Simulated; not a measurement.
**Will it converge? TiO2**

TiO2 is taken as a measured crystal structure (space group P4_2/mnm), 6 atoms in the cell. Source: COD entry 9007531; it may be a high-temperature, high-pressure or metastable form.

```
Ti O
1.0
     4.59410    0.00000    0.00000
     0.00000    4.59410    0.00000
     0.00000    0.00000    2.95890
Ti O
2 4
Direct
  0.00000 0.00000 0.00000
  0.50000 0.50000 0.50000
  0.30570 0.30570 0.00000
  0.19430 0.80570 0.50000
  0.69430 0.69430 0.00000
  0.80570 0.19430 0.50000
```

Atoms are numbered from 1 in the order listed.

Method: DFT, r2SCAN, PAW, plane waves, scalar-relativistic.

```
Plane-wave cutoff : 500 eV
k-point mesh      : 5×5×7 (Γ-centred)
Occupations       : Fermi–Dirac smearing, 0.03 eV
Spin              : collinear, starting moments Ti1 1.00, Ti2 -1.00 μB
```

The starting density is a sum of atomic densities. β is the mixing step of the charge; the magnetisation has a step of its own, which the program sets unless it is named.

Gaps of semilocal functionals run low against measured ones. Only one magnetic start was run, with no search, so the state need not be the lowest.

Default run: converged in 16 iterations, non-magnetic, a gap of 2.26 eV on the k-mesh. The search for lower states is off, and runs that name a mixer don't switch to direct minimisation.

Task: What happens with density-residual threshold 1e-3 eV?

Result: Converged in 16 iterations: the same free energy, the program's other tests kept it going past the loose threshold.

Task: Outcome with fixed occupations (limit 60 iterations)?

Result: Converged in 16 iterations: free energy unchanged, zero-width estimate unchanged.

Task: What happens with k-point mesh 3x3x4 (limit 60 iterations)?

Result: Converged in 16 iterations: free energy shifted by +2.0 meV/atom, forces change by up to 0.003 eV/Å, pressure 0.2 GPa against 0.1.

Task: Rank these settings by the iterations they needed, fewest first.
A. Anderson, β 0.8, backtracking line search
B. Broyden, β 0.3, history 8, no preconditioner
C. default SCF settings

Result: A (13), C (16), B (18).

Launched as:
```sh
dft run input.yaml --threads 2 --pin off --max-ram 5120MiB --backend cpu --events-out ev --progress --plain --runs-dir out
```

Machine: 2 threads of Arm Neoverse V1 (shared host).

Task: About how long does the default run take there, and how much memory does it need?

Result: 28 s, 0.55 GiB (16 iterations, 36 k-points after symmetry).
